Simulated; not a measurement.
# NbN: clamped-ion strain scan

All numbers below come from DFT PBEsol, scalar-relativistic, plane waves, PAW. Cutoff 420 eV, Γ-centred 18×18×10 k-points, Gaussian smearing of 0.15 eV. No spin polarisation. Energies are free energies at this smearing, counted from the undisturbed cell; pressure is positive in compression.

Reference structure (as given, not relaxed at this level; it stands at -3.7 GPa; this form isn't the usual structure):

```yaml
crystal:
  lattice:
    - [2.96700, 0.00000, 0.00000]
    - [-1.48350, 2.56950, 0.00000]
    - [0.00000, 0.00000, 5.53800]
  atoms:
    - { symbol: Nb, position: [0.33333, 0.66667, 0.25000] }
    - { symbol: Nb, position: [0.66667, 0.33333, 0.75000] }
    - { symbol: N, position: [0.00000, 0.00000, 0.00000] }
    - { symbol: N, position: [0.00000, 0.00000, 0.50000] }
```

The cell is strained by ε times the Voigt pattern (0, 1, 0, 0, 0, 0) (xx, yy, zz, yz, xz, xy; engineering shear) with fractional coordinates fixed. The cell is metallic on the mesh throughout.

```
      ε  ΔE (meV/atom)
-0.0200            4.0
-0.0100           -0.1
 0.0000            0.0
 0.0150            7.7
```

Problem. Predict the pressure (GPa) at each point.

Solution.
| ε | pressure (GPa) |
| --- | --- |
| -0.0200 | 3.2 |
| -0.0100 | -0.4 |
| 0.0000 | -3.7 |
| 0.0150 | -8.4 |

Time and hardware: 4 of the runs behind this (PBEsol single point; inputs of 4 atoms) took 7.3 to 27 s of wall time each, on one thread (processor not recorded). Launch command: `dft run input.yaml --threads 1 --pin off --max-ram 1228MiB --backend cpu --events-out ev --progress --plain --runs-dir out`. The program was a development build.
